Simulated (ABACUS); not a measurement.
# InAs (P6_3mc) in ABACUS: notebook

One crystal, InAs, is run at these levels: PBE; tasks: single point, relaxation of cell and atoms.

Everything below comes from runs of ABACUS 3.10.1. Logs are shortened: lines on timing, memory, paths and dates and some standing lists are left out, and cuts for length are marked.

**1. Starting point**

Symmetry: P6_3mc, No. 186, hexagonal system. Conventional cell: a = 4.311 Å, b = 4.311 Å, c = 7.089 Å, α = 90.00°, β = 90.00°, γ = 120.00°. Around In (site symmetry 3m) lie 4 As at 2.64 to 2.65 Å. As (site symmetry 3m) is surrounded by 4 In at 2.64 to 2.65 Å.

Measurements of this composition are mostly on another form, of space group No. 216.

**2. Single point, PBE**

The input, run_abacus.py:

```python
"""ABACUS run from a structure file: ASE reads it, the script writes STRU, KPT and INPUT."""
import re
import subprocess
import spglib
from ase import Atoms
from ase.io import read
from ase.units import Bohr

atoms = read("InAs.cif")
cell, frac, numbers = spglib.standardize_cell((atoms.cell[:], atoms.get_scaled_positions(), atoms.numbers), to_primitive=True, symprec=1e-4)
atoms = Atoms(numbers=numbers, cell=cell, scaled_positions=frac, pbc=True)  # the primitive cell
atoms = atoms[(-atoms.numbers).argsort(kind="stable")]  # ABACUS lists atoms element by element
pseudo = {'In': 'In.upf', 'As': 'As.upf'}
orbital = {}
magmoms = None
kmesh = [6, 6, 3]
params = {
    'suffix': 'InAs',
    'calculation': 'scf',
    'basis_type': 'pw',
    'pseudo_dir': './',
    'symmetry': 1,
    'dft_functional': 'pbe',
    'ecutwfc': 84,
    'pseudo_rcut': 10,
    'nspin': 1,
    'nbands': 40,
    'ks_solver': 'dav',
    'smearing_method': 'fd',
    'smearing_sigma': 0.00367493,
    'scf_thr': 1e-08,
    'scf_nmax': 100,
    'mixing_type': 'broyden',
    'mixing_beta': 0.7,
    'cal_force': 1,
    'cal_stress': 1,
    'out_chg': 1,
    'kpar': 4,
}

symbols = atoms.get_chemical_symbols()
elements = list(dict.fromkeys(symbols))
lines = ["ATOMIC_SPECIES"] + [f"{e} {atoms.get_masses()[symbols.index(e)]:.4f} {pseudo[e]}" for e in elements]
if orbital:
    lines += ["", "NUMERICAL_ORBITAL"] + [orbital[e] for e in elements]
lines += ["", "LATTICE_CONSTANT", f"{1 / Bohr:.10f}", "", "LATTICE_VECTORS"]
lines += [" ".join(f"{x:.10f}" for x in v) for v in atoms.cell]
lines += ["", "ATOMIC_POSITIONS", "Direct"]
for e in elements:
    lines += ["", e, "0.0", str(symbols.count(e))]
    for i, p in enumerate(atoms.get_scaled_positions(wrap=False)):
        if symbols[i] == e:
            mag = "" if magmoms is None else " mag " + " ".join(str(x) for x in (magmoms[i] if isinstance(magmoms[i], list) else [magmoms[i]]))
            lines.append(" ".join(f"{x:.10f}" for x in p) + " 1 1 1" + mag)
open("STRU", "w").write("\n".join(lines) + "\n")
open("KPT", "w").write("K_POINTS\n0\nGamma\n%d %d %d 0 0 0\n" % tuple(kmesh))
open("INPUT", "w").write("INPUT_PARAMETERS\n" + "".join(f"{k:<20s}{v}\n" for k, v in params.items()))

done = subprocess.run(['mpirun', '-np', '4', 'abacus'])
if done.returncode:
    raise SystemExit(done.returncode)
log = open("OUT.InAs/running_scf.log").read()
print("final energy (eV):", re.findall(r"FINAL_ETOT_IS (\S+)", log))
```

The input, InAs.cif:

```cif
data_InAs
_cell_length_a 4.31139970
_cell_length_b 4.31139970
_cell_length_c 7.08878558
_cell_angle_alpha 90.00000000
_cell_angle_beta 90.00000000
_cell_angle_gamma 120.00000000
_space_group_name_H-M_alt 'P6_3mc'
_space_group_name_Hall 'P 6c -2c'
_space_group_IT_number 186
loop_
_space_group_symop_operation_xyz
'x,y,z'
'x-y,x,z+1/2'
'-y,x-y,z'
'-x,-y,z+1/2'
'-x+y,-x,z'
'y,-x+y,z+1/2'
'y,x,z+1/2'
'x,x-y,z'
'x-y,-y,z+1/2'
'-y,-x,z'
'-x,-x+y,z+1/2'
'-x+y,y,z'
loop_
_atom_site_label
_atom_site_type_symbol
_atom_site_symmetry_multiplicity
_atom_site_Wyckoff_symbol
_atom_site_fract_x
_atom_site_fract_y
_atom_site_fract_z
_atom_site_occupancy
In1 In 2 b 0.3333333333 0.6666666667 0.0005881400 1
As1 As 2 b 0.3333333333 0.6666666667 0.3749118600 1
```

Potentials or basis: PseudoDojo NC SR 0.5 PBE standard, plane waves.

Run with:

```console
> OMP_NUM_THREADS=1 python run_abacus.py > log
```

running log:

```text
ABACUS v3.10.1

               Atomic-orbital Based Ab-initio Computation at UStc

 ------------------------------------------------------------------------------------

 READING GENERAL INFORMATION
                           global_out_dir = OUT.InAs/
                           global_in_card = INPUT
                               pseudo_dir = ./
                              orbital_dir =
                                    DSIZE = 4
                                    GSIZE = 1
[... 5 lines left out ...]

 READING ATOM TYPE 1
                               atom label = In
                      L=0, number of zeta = 1
                      L=1, number of zeta = 1
                      L=2, number of zeta = 1
             number of atom for this type = 2

 READING ATOM TYPE 2
                               atom label = As
                      L=0, number of zeta = 1
                      L=1, number of zeta = 1
                      L=2, number of zeta = 1
             number of atom for this type = 2

                        TOTAL ATOM NUMBER = 4
DIRECT COORDINATES
    atom                   x                   y                   z     mag                  vx                  vy                  vz
taud_In1            0.3333333333        0.6666666667        0.0005881400  0.0000        0.0000000000        0.0000000000        0.0000000000
taud_In2            0.6666666667        0.3333333333        0.5005881400  0.0000        0.0000000000        0.0000000000        0.0000000000
taud_As1            0.3333333333        0.6666666667        0.3749118600  0.0000        0.0000000000        0.0000000000        0.0000000000
taud_As2            0.6666666667        0.3333333333        0.8749118600  0.0000        0.0000000000        0.0000000000        0.0000000000

                          Volume (Bohr^3) = 770.08
                             Volume (A^3) = 114.114

 Lattice vectors: (Cartesian coordinate: in unit of a_0)
              +4.3114                  +0                  +0
              -2.1557            +3.73378                  +0
                   +0                  +0            +7.08879
 Reciprocal vectors: (Cartesian coordinate: in unit of 2 pi/a_0)
            +0.231943           +0.133912                  -0
                   -0           +0.267825                  -0
                   +0                  -0           +0.141068
 The esolver type has been set to : ksdft_pw

                PAO radial cut off (Bohr) = 10

 Read in pseudopotential file is In.upf
                     pseudopotential type = NC
          exchange-correlation functional = PBE
                 nonlocal core correction = 1
                        valence electrons = 13
                                     lmax = 2
                           number of zeta = 3
[... 7 lines left out ...]
                PAO radial cut off (Bohr) = 10

 Read in pseudopotential file is As.upf
                     pseudopotential type = NC
          exchange-correlation functional = PBE
                 nonlocal core correction = 1
                        valence electrons = 15
                                     lmax = 2
                           number of zeta = 3
[... 5 lines left out ...]
                           L of projector = 2
                           L of projector = 2
     initial pseudo atomic orbital number = 36

 SETUP THE ELECTRONS NUMBER
            electron number of element In = 13
      total electron number of element In = 26
            electron number of element As = 15
      total electron number of element As = 30
            AUTOSET number of electrons:  = 56
                           occupied bands = 28
                                   NBANDS = 40
                                   NLOCAL = 36

%%%%%%%%%%%%%%%%%%%%%%%%%%%%%%%%%%%%%%%%%%%%%%%%%%%%%%%%%%%%%%%%%%%%%%%%%%%%%%%%%%%%%%%%%%%%%%%%%%%%%%%%%%
 Warning: the number of valence electrons in pseudopotential > 3 for In: [Kr] 4d10 5s2 5p1
[... 45 lines left out ...]
                    number of plane waves = 12697
                         number of sticks = 451

 PARALLEL PW FOR WAVE FUNCTIONS
     PROC   COLUMNS(POT)             PW
        1            451          12697
 --------------- sum -------------------
        1            451          12697

 SETUP NONLOCAL PSEUDOPOTENTIALS IN PLANE WAVE BASIS
 In non-local projectors:
 projector 1 L=0
 projector 2 L=0
 projector 3 L=1
 projector 4 L=1
 projector 5 L=2
 projector 6 L=2
 As non-local projectors:
 projector 1 L=0
 projector 2 L=0
 projector 3 L=1
 projector 4 L=1
 projector 5 L=2
 projector 6 L=2
      TOTAL NUMBER OF NONLOCAL PROJECTORS = 72

 Init Non-Local PseudoPotential table :
 Init Non-Local-Pseudopotential done.

                                     npwx = 10036

 Make real space PAO into reciprocal space.
       max mesh points in Pseudopotential = 1001
     dq(describe PAO in reciprocal space) = 0.01
                                    max q = 1104

 number of pseudo atomic orbitals for In is 3
WARNING: norm of atomic wavefunction # 2 of atomic type In is 0.999992, renormalized
WARNING: norm of atomic wavefunction # 3 of atomic type In is 0.998067, renormalized

 number of pseudo atomic orbitals for As is 3
WARNING: norm of atomic wavefunction # 3 of atomic type As is 0.99996, renormalized

 -------------------------------------------
 SELF-CONSISTENT
 -------------------------------------------
                                 init_chg = atomic

 PW ALGORITHM --------------- ION=   1  ELEC=   1--------------------------------

 Notice: Threshold on eigenvalues was too large.
 hsover_error=0.56 > DRHO=0.144204
 Origin diag ethr = 0.01
 New diag ethr = 0.000257506

 Density error is 0.142098583448
                          Error Threshold = 0.000257506481459
----------------------------------------------------------
     Energy           Rydberg                 eV
----------------------------------------------------------
 E_KohnSham     -690.1098433331      -9389.4261152169
 E_Harris       -687.8892615308      -9359.2135498305
 E_Fermi        0.5286408478         7.1925277256
----------------------------------------------------------
[... 75 lines left out ...]
 Density error is 9.87589878576e-10
                          Error Threshold = 5.88446790337e-11
----------------------------------------------------------
     Energy           Rydberg                 eV
----------------------------------------------------------
 E_KohnSham     -690.1422156685      -9389.8665634371
 E_KS(sigma->0) -690.1421510603      -9389.8656843974
 E_Harris       -690.1422984292      -9389.8676894531
 E_band         -46.4307457503       -631.7227045936
 E_one_elec     -360.8739246426      -4909.9416347620
 E_Hartree      212.4899964623       2891.0747198875
 E_xc           -175.2529421548      -2384.4386045692
 E_Ewald        -366.5052161171      -4986.5592859141
 E_entropy(-TS) -0.0001292164        -0.0017580794
 E_descf        0.0000000000         0.0000000000
 E_exx          0.0000000000         0.0000000000
 E_Fermi        0.5689635690         7.7411464933
----------------------------------------------------------

 charge density convergence is achieved
 final etot is -9389.8665634 eV
 EFERMI = 7.7411464933 eV

 STATE ENERGY(eV) AND OCCUPATIONS    NSPIN == 1
 1/4 kpoint (Cartesian) = 0.0000 0.0000 0.0000 (9969 pws)
       1       -27.3154      0.0185185
       2       -27.3154      0.0185185
       3       -27.3132      0.0185185
       4       -27.3132      0.0185185
       5       -27.3132      0.0185185
       6       -27.3132      0.0185185
[... 158 lines left out ...]
      39        17.1908    4.63090e-84
      40        18.2978        0.00000

------------------------------------------------------------------------------------------
 TOTAL-FORCE (eV/Angstrom)
------------------------------------------------------------------------------------------
                       In1         0.0000000000         0.0000000000         0.0180728110
                       In2         0.0000000000         0.0000000000         0.0180728110
                       As1         0.0000000000         0.0000000000        -0.0180728110
                       As2         0.0000000000         0.0000000000        -0.0180728110
------------------------------------------------------------------------------------------

----------------------------------------------------------------
 TOTAL-STRESS (KBAR)
----------------------------------------------------------------
        20.8520616560        -0.0000000000         0.0000000000
        -0.0000000000        20.8520616556         0.0000000000
         0.0000000000        -0.0000000000        20.2833426209
----------------------------------------------------------------
 TOTAL-PRESSURE: 20.662489 KBAR

 --------------------------------------------
 !FINAL_ETOT_IS -9389.8665634371118358 eV
 --------------------------------------------
```

Wall time 25 s (4 MPI ranks of Intel Xeon Platinum 8488C (Sapphire Rapids), shared host); peak memory 0.84 GiB.

What came out:

* Free energy: -9389.8666 eV
* Pressure: 2.1 GPa
* Largest force: 0.018 eV/Å
* Band gap on the k mesh: none (metal or under the smearing width)

Forces on the atoms (eV/Å):
```
In   0.000  0.000  0.018
In   0.000  0.000  0.018
As   0.000  0.000 -0.018
As   0.000  0.000 -0.018
```

Levels at points of the mesh, in eV from the Fermi level:
```csv
k point,band 26,band 27,band 28,band 29,band 30,band 31
"(0.00, 0.00, 0.00)",-0.36,-0.11,-0.01,-0.01,0.66,3.73
"(0.50, 0.50, 0.00)",-2.26,-1.90,-1.00,1.61,2.01,3.60
```

Caveat: this crystal is a semiconductor, whose small gap the functional closes, so the metal is an error of the method.

**3. Relaxation of cell and atoms, PBE**

The input, run_abacus.py:

```python
"""Relaxation by an ASE optimiser with ABACUS as a small file-based calculator."""
import re
import subprocess
import numpy as np
from ase.calculators.calculator import Calculator, all_changes
from ase.filters import FrechetCellFilter
from ase.io import read
from ase.optimize import FIRE
from ase.stress import full_3x3_to_voigt_6_stress
from ase.units import Bohr, GPa

atoms = read("POSCAR")
atoms = atoms[(-atoms.numbers).argsort(kind="stable")]  # ABACUS lists atoms element by element
pseudo = {'In': 'In.upf', 'As': 'As.upf'}
orbital = {}
magmoms = None
kmesh = [6, 6, 3]
params = {
    'suffix': 'InAs',
    'calculation': 'scf',
    'basis_type': 'pw',
    'pseudo_dir': './',
    'symmetry': 1,
    'dft_functional': 'pbe',
    'ecutwfc': 84,
    'pseudo_rcut': 10,
    'nspin': 1,
    'nbands': 34,
    'ks_solver': 'dav',
    'smearing_method': 'fd',
    'smearing_sigma': 0.00367493,
    'scf_thr': 1e-08,
    'scf_nmax': 100,
    'mixing_type': 'broyden',
    'mixing_beta': 0.7,
    'cal_force': 1,
    'cal_stress': 1,
    'kpar': 4,
}

def write_input(atoms):
    symbols = atoms.get_chemical_symbols()
    elements = list(dict.fromkeys(symbols))
    lines = ["ATOMIC_SPECIES"] + [f"{e} {atoms.get_masses()[symbols.index(e)]:.4f} {pseudo[e]}" for e in elements]
    if orbital:
        lines += ["", "NUMERICAL_ORBITAL"] + [orbital[e] for e in elements]
    lines += ["", "LATTICE_CONSTANT", f"{1 / Bohr:.10f}", "", "LATTICE_VECTORS"]
    lines += [" ".join(f"{x:.10f}" for x in v) for v in atoms.cell]
    lines += ["", "ATOMIC_POSITIONS", "Direct"]
    for e in elements:
        lines += ["", e, "0.0", str(symbols.count(e))]
        for i, p in enumerate(atoms.get_scaled_positions(wrap=False)):
            if symbols[i] == e:
                mag = "" if magmoms is None else " mag " + " ".join(str(x) for x in (magmoms[i] if isinstance(magmoms[i], list) else [magmoms[i]]))
                lines.append(" ".join(f"{x:.10f}" for x in p) + " 1 1 1" + mag)
    open("STRU", "w").write("\n".join(lines) + "\n")
    open("KPT", "w").write("K_POINTS\n0\nGamma\n%d %d %d 0 0 0\n" % tuple(kmesh))
    open("INPUT", "w").write("INPUT_PARAMETERS\n" + "".join(f"{k:<20s}{v}\n" for k, v in params.items()))

class Abacus(Calculator):
    implemented_properties = ["energy", "free_energy", "forces", "stress"]

    def calculate(self, atoms=None, properties=("energy",), system_changes=all_changes):
        super().calculate(atoms, properties, system_changes)
        write_input(self.atoms)
        subprocess.run(['mpirun', '-np', '4', 'abacus'], check=True)
        log = open("OUT.InAs/running_scf.log").read()
        if "charge density convergence is achieved" not in log:
            raise RuntimeError("SCF not converged")
        rows = lambda title, n: np.array([l.split()[-3:] for l in log.split(title)[-1].split("\n")[2:2 + n]], float)
        energy = float(re.findall(r"FINAL_ETOT_IS (\S+)", log)[-1])
        stress = -rows("TOTAL-STRESS", 3) / 10 * GPa  # ABACUS prints kbar, compression positive
        self.results = dict(energy=energy, free_energy=energy, forces=rows("TOTAL-FORCE", len(self.atoms)), stress=full_3x3_to_voigt_6_stress(stress))

atoms.calc = Abacus()
opt = FIRE(FrechetCellFilter(atoms), logfile="opt.log", trajectory="relax.traj")
print("optimiser converged:", opt.run(fmax=0.02, steps=60))
```

The input, POSCAR:

```
InAs
1.0
    4.3113997005      0.0000000000      0.0000000000
   -2.1556998503      3.7337816665      0.0000000000
    0.0000000000      0.0000000000      7.0887855800
In As
2 2
Direct
    0.3333333333      0.6666666667      0.0005881400
    0.6666666667      0.3333333333      0.5005881400
    0.3333333333      0.6666666667      0.3749118600
    0.6666666667      0.3333333333      0.8749118600
```

Potentials or basis: PseudoDojo NC SR 0.5 PBE standard, plane waves.

Run with:

```console
> OMP_NUM_THREADS=1 python run_abacus.py > log
```

It took 6.4 min on 4 MPI ranks of Intel Xeon Platinum 8488C (Sapphire Rapids), shared host; peak memory 0.84 GiB.

It converged, with:

```yaml
Free_energy: -9389.8949 eV
Relaxed_volume: 29.68 Å³/atom
Relaxed_cell: a = 4.369 Å, b = 4.369 Å, c = 7.183 Å, α = 90.00°, β = 90.00°, γ = 120.00°
Space_group_after_relaxing_to_0.05_Å: P6_3mc (No. 186)
Energy_gained_by_relaxing: 7.1 meV/atom
Ionic_steps: 17
Pressure_after_relaxing: 0.0 GPa
Band_gap_on_the_k_mesh: none (metal or under the smearing width)
```

Forces on the atoms (eV/Å):
```
In   0.000  0.000  0.003
In   0.000  0.000  0.003
As   0.000  0.000 -0.003
As   0.000  0.000 -0.003
```

Step by step:
```
step  energy change (eV)  largest force (eV/Å)  pressure (GPa)  volume (Å³)
   1              0.0000                0.0204            2.06       114.11
   2             -0.0039                0.0166            1.90       114.43
   3             -0.0106                0.0094            1.60       115.04
   4             -0.0182                0.0004            1.19       115.90
   5             -0.0245                0.0091            0.71       116.96
   6             -0.0279                0.0132            0.20       118.14
   7             -0.0277                0.0088           -0.29       119.35
   8             -0.0277                0.0085           -0.29       119.34
   9             -0.0277                0.0079           -0.28       119.32
  10             -0.0278                0.0070           -0.26       119.28
  11             -0.0279                0.0059           -0.24       119.24
  12             -0.0279                0.0045           -0.22       119.18
  13             -0.0280                0.0031           -0.19       119.11
  14             -0.0281                0.0016           -0.17       119.04
  15             -0.0282                0.0000           -0.13       118.95
  16             -0.0283                0.0014           -0.09       118.85
  17             -0.0283                0.0026           -0.04       118.72
```

Final structure:
```
In As
1.0
     4.36879    0.00000    0.00000
    -2.18440    3.78349    0.00000
     0.00000    0.00000    7.18259
In As
2 2
Direct
  0.33333 0.66667 0.00064
  0.66667 0.33333 0.50064
  0.33333 0.66667 0.37486
  0.66667 0.33333 0.87486
```

Levels at points of the mesh, in eV from the Fermi level:
```
           k point  band 26  band 27  band 28  band 29  band 30  band 31
(0.00, 0.00, 0.00)    -0.56    -0.11    -0.01    -0.01     0.59     3.71
(0.50, 0.50, 0.00)    -2.14    -1.79    -0.94     1.62     1.91     3.59
```

Caveat: this crystal is a semiconductor, whose small gap the functional closes, so the metal is an error of the method.
